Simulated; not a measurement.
# TiSi: tests of the settings

The task here is to estimate one member of a computed series from the others.

Computed with an electronic-structure code (DFT PBEsol, scalar-relativistic, plane waves, PAW, unless a step's input says otherwise).

## The starting structure

Symmetry: Amm2, No. 38, orthorhombic system. Conventional cell: a = 3.799 Å, b = 3.613 Å, c = 4.279 Å, α = 90.00°, β = 90.00°, γ = 90.00°. Ti (site symmetry mm2) has 8 Si at 2.62 to 2.90 Å and 4 Ti at 2.80 Å as nearest neighbours. Around Si (site symmetry mm2) lie 8 Ti at 2.62 to 2.90 Å.

As a file:

```xyz
2
Lattice="3.7989 0.0000 0.0000 0.0000 1.8067 2.1395 0.0000 -1.8067 2.1395" Properties=species:S:1:pos:R:3 pbc="T T T"
Ti    0.0000    0.0000    0.1919
Si    1.8995    0.0000    2.3819
```

The structure comes from the Materials Project (structure only); it is used as listed.

The first run:

The input, input.yaml:

```yaml
crystal:
  lattice:
    - [3.798949, 0.0, 0.0]
    - [0.0, 1.806697, 2.139481]
    - [0.0, -1.806697, 2.139481]
  atoms:
    - { symbol: Ti, position: [0.0, 0.044836, 0.044836] }
    - { symbol: Si, position: [0.5, 0.556664, 0.556664] }
basis:
  ecutwfc: 420
kpoints:
  mp_grid: { grid: [6, 6, 6] }
hamiltonian:
  xc: pbesol
scf:
  occupations: { method: gaussian, width: 0.1 }
output:
  forces: true
  stress: true
  eigenvalues: true
```

On the command line:

```console
dft run input.yaml --threads 1 --pin off --max-ram 2560MiB --backend cpu --events-out ev --progress --plain --runs-dir out
```

Among the steps run: Quick check of gap, pressure and forces; The base run, for reference; Plane-wave cutoff: 150 eV; Plane-wave cutoff: 200 eV; Plane-wave cutoff set to 250 eV; Plane-wave cutoff: 300 eV; Plane-wave cutoff: 350 eV; Plane-wave cutoff set to 380 eV; Plane-wave cutoff: 460 eV; Plane-wave cutoff set to 520 eV; Plane-wave cutoff set to 600 eV; Plane-wave cutoff set to 700 eV; Plane-wave cutoff: 850 eV.

One of the session's tables, all rows but one given; the rest of the session is left out.

```
cutoff (eV)  ΔE (meV/atom)  pressure (GPa)  largest change of a force component (eV/Å)
        150          11750          -26.05                                       0.031
        200           2840            0.55                                       0.040
        250            527           -4.67                                       0.012
        300           78.1           -4.61                                       0.003
        350           7.69           -4.44                                       0.002
        380           2.00           -4.45                                       0.000
        420              ?               ?                                           ?
        460           0.63           -4.46                                       0.000
        520           0.42           -4.46                                       0.000
        600           0.25           -4.46                                       0.000
        700           0.09           -4.46                                       0.000
        850           0.00           -4.47                                       0.000
```

Q: Estimate the row for cutoff (eV) = 420 from the others.

Worked estimate for «ΔE (meV/atom)». A straight line through the neighbours (380, 2.00) and (460, 0.63) gives 2.00 + (0.63 − 2.00) × (420 − 380) / (460 − 380) = 1.31; a parabola fitted to 4 rows on both sides gives 0.81.

**Answer.** ΔE (meV/atom): 0.84; pressure (GPa): -4.46; largest change of a force component (eV/Å): 0.000. In «ΔE (meV/atom)» the line misses by +0.47 and the parabola by -0.03.

Limits of these values: The settings are coarse, so take the values as rough. Warnings in the runs' records: cutoff below recommended.

Run times: 13 of the runs behind this (PBEsol single point; inputs of 2 atoms) took 3.6 to 70 s of wall time each (median 20 s), on one thread of Intel Xeon at 2.7 GHz. The hosts were shared, so the times are rough. The program was a development build.
